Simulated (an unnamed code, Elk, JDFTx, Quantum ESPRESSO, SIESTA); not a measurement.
**SrO: programs and potentials compared**

```
CELL_PARAMETERS angstrom
0.00000 2.56630 2.56630
2.56630 0.00000 2.56630
2.56630 2.56630 0.00000
ATOMIC_POSITIONS crystal
Sr 0.50000 0.50000 0.50000
O 0.00000 0.00000 0.00000
```

Alike in all runs: task equation of state; functional PBEsol; k mesh 9 × 9 × 9; occupations fermi-dirac, width 0.05 eV; no spin polarisation; no spin-orbit coupling.

| program and potentials | plane-wave cutoff (eV) | notes | equilibrium volume (Å³/atom) | bulk modulus (GPa) |
| --- | --- | --- | --- | --- |
| SIESTA, files PseudoDojo sr-pbesol-0.4.1-standard, DZP (energy shift 0.003 Ry; two zetas on semicore shells; d shell added on Sr) | - | atomic basis | 16.90 | 99.9 |
| JDFTx, PseudoDojo-SR-PBEsol-0.4.1-standard with smoothed tails | 1143 | - | 16.77 | 94.0 |
| Elk, all-electron APW+lo, large basis | - | - | 16.80 | 93.6 |
| unnamed code, all-electron LAPW, scalar-relativistic | - | - | 16.80 | 93.9 |
| Quantum ESPRESSO, PseudoDojo 0.4.1 SR PBEsol standard | 1143 | - | 16.77 | 94.1 |

The equilibrium volume spans 16.77 (JDFTx, PseudoDojo-SR-PBEsol-0.4.1-standard with smoothed tails) to 16.90 Å³/atom (SIESTA, files PseudoDojo sr-pbesol-0.4.1-standard, DZP (energy shift 0.003 Ry; two zetas on semicore shells; d shell added on Sr)), with all-electron results at 16.80. The bulk modulus spans 93.6 (Elk, all-electron APW+lo, large basis) to 99.9 GPa (SIESTA, files PseudoDojo sr-pbesol-0.4.1-standard, DZP (energy shift 0.003 Ry; two zetas on semicore shells; d shell added on Sr)), with all-electron results at 93.6 to 93.9. The bulk modulus of SIESTA, files PseudoDojo sr-pbesol-0.4.1-standard, DZP (energy shift 0.003 Ry; two zetas on semicore shells; d shell added on Sr) lies far from the others; the cause wasn't traced. Rows in atomic bases carry the error of their basis and grid, which can be large.

The functional is the same throughout but for its coding, so the spread measures potentials, basis and numerics; runs on potential files found faulty are left out.

The two plane-wave runs are almost indistinguishable, so neither the choice between these programs nor the smoothing of the potential tails matters visibly here. Their volume of 16.77 Å³/atom lies just below the all-electron 16.80, a small offset that probably comes mainly from the pseudopotential.

SIESTA departs in a telling way: it gives the largest volume and also the highest bulk modulus, whereas expanding an ionic crystal normally softens it. Its error is therefore not a mere shift along a common equation of state, but also alters the curvature of the energy. In SrO that curvature reflects the balance between Madelung attraction and the short-range repulsion of closed-shell ions. The oxide ion is diffuse and easily deformed, and a small set of orbitals with fixed radial shapes probably follows its response to compression incompletely, making the lattice too stiff. Since the plane-wave runs with potentials of the same family show no such stiffening, the potential itself is a less likely source. The close agreement among the other runs supports their numerical consistency, not the accuracy of PBEsol for real SrO.

Wall times with 2 atoms in the input, where recorded: PBEsol equation of state in the unnamed code, 37 s on one thread. The hosts were shared with other jobs. The unnamed code was a development build. Quantum ESPRESSO was version 7.5.
